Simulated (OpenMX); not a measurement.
BaTiO3 in OpenMX: the effect of biaxial strain

Crystal: BaTiO3.

```
Ba Ti O
1.0
     3.83981    0.00000    0.00000
     0.00000    3.83981    0.00000
     0.00000    0.00000    4.01800
Ba Ti O
1 1 3
Cartesian
  0.0000 0.0000 0.0000
  1.9199 1.9199 1.9688
  0.0000 1.9199 2.0773
  1.9199 0.0000 2.0773
  1.9199 1.9199 0.0763
```

Alike in all runs:

| Quantity | Value |
| --- | --- |
| Program | OpenMX 3.8.5 |
| Task | band structure |
| Functional | PBE |
| Potentials or basis | OpenMX 2013 PBE set, Ba10.0-s3p2d2, Ti7.0-s3p2d2, O6.0-s2p2d1, grid cutoff 400 Ry |
| k mesh | 5 × 5 × 5 |
| Occupations | fermi-dirac, width 0.05 eV |
| Spin | no spin polarisation |

```csv
biaxial strain,gap on the mesh (eV),pressure (GPa),largest force (eV/Å)
-4 %,1.79,22.2,0.45
-2 %,1.67,12.0,0.42
0 %,?,?,?
2 %,1.44,-2.4,0.47
4 %,1.33,-7.3,0.53
```

Question: What does the run with biaxial strain 0 % give?

Answer: gap on the mesh 1.55 eV; pressure 3.9 GPa; largest force 0.45 eV/Å.

Worked out: A straight line through the other rows of the gap on the mesh, of slope -0.0575 eV per %, gives 1.56 eV, against the run's 1.55. A parabola through the other rows of the pressure, of slope -3.67 GPa per % there, gives 3.9 GPa, against the run's 3.9. A parabola through the other rows of the largest force, of slope 0.0105 eV/Å per % there, gives 0.43 eV/Å, against the run's 0.45.

Caveats: spin-orbit coupling is left out, which moves the levels of the heavy elements; the mesh misses the band edges, which the band path finds closer together; the basis of atomic orbitals isn't converged, which shifts pressures, moduli and gaps.

Timing: 5 timed runs behind this (PBE band structure; inputs of 5 atoms) took 9.2 to 12 min of wall time each (median 10 min), on one thread of Intel Xeon 6975P-C (Granite Rapids). Launch command: `openmx BaTiO3.dat -nt 1 > BaTiO3.std`. The hosts were shared with other jobs, which can slow a run.
